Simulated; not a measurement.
Crystal: LaSb.

```
La Sb
1.0
     0.00000    3.24500    3.24500
     3.24500    0.00000    3.24500
     3.24500    3.24500    0.00000
La Sb
1 1
Direct
  0.00000 0.00000 0.00000
  0.50000 0.50000 0.50000
```

* Program: an electronic-structure code
* Task: relaxation of cell and atoms
* Functional: RPBE
* Dispersion: D3(BJ)
* Potentials or basis: all-electron LAPW, scalar-relativistic
* Basis error allowed: 0.001 eV/atom
* k mesh: 7 × 7 × 7
* Occupations: fermi-dirac, width 0.05 eV
* Spin: no spin polarisation

At the start: volume 34.17 Å³/atom.

Where does the relaxation end?

Over 7 steps the energy falls by 446.2 meV/atom and the volume is 26.39 Å³/atom (-22.8 %); space group Fm-3m (No. 225, to 0.05 Å).

Step by step:
```csv
step,energy change (eV),largest force (eV/Å),volume (Å³)
1,0.0000,0.0000,68.34
2,-0.7190,0.0000,58.82
3,-0.8520,0.0000,50.24
4,-0.8913,0.0000,53.25
5,-0.8925,0.0000,52.82
6,-0.8925,0.0000,52.79
7,-0.8925,0.0000,52.79
```

Final structure:
```cif
data_structure
_symmetry_space_group_name_H-M 'P 1'
_symmetry_Int_Tables_number 1
_cell_length_a 4.2107
_cell_length_b 4.2107
_cell_length_c 4.2107
_cell_angle_alpha 60.000
_cell_angle_beta 60.000
_cell_angle_gamma 60.000
_cell_volume 52.79
loop_
_atom_site_label
_atom_site_type_symbol
_atom_site_fract_x
_atom_site_fract_y
_atom_site_fract_z
_atom_site_occupancy
La1 La 0.00000 0.00000 0.00000 1
Sb1 Sb 0.50000 0.50000 0.50000 1
```

Caveat: the volume moved by over 15 %; the volume moved by -23 % from the deposited cell, more than functionals usually miss.

The RPBE+D3(BJ) cell relaxation behind this (2 atoms in its input) needed 28 s of wall time on 2 threads of Arm Neoverse N1, with a peak memory of 0.3 GiB. Launch command: `dft run input.yaml --threads 2 --pin off --max-ram 6144MiB --backend cpu --events-out ev --progress --plain --runs-dir out`. The host was shared with other jobs. The program was a development build.
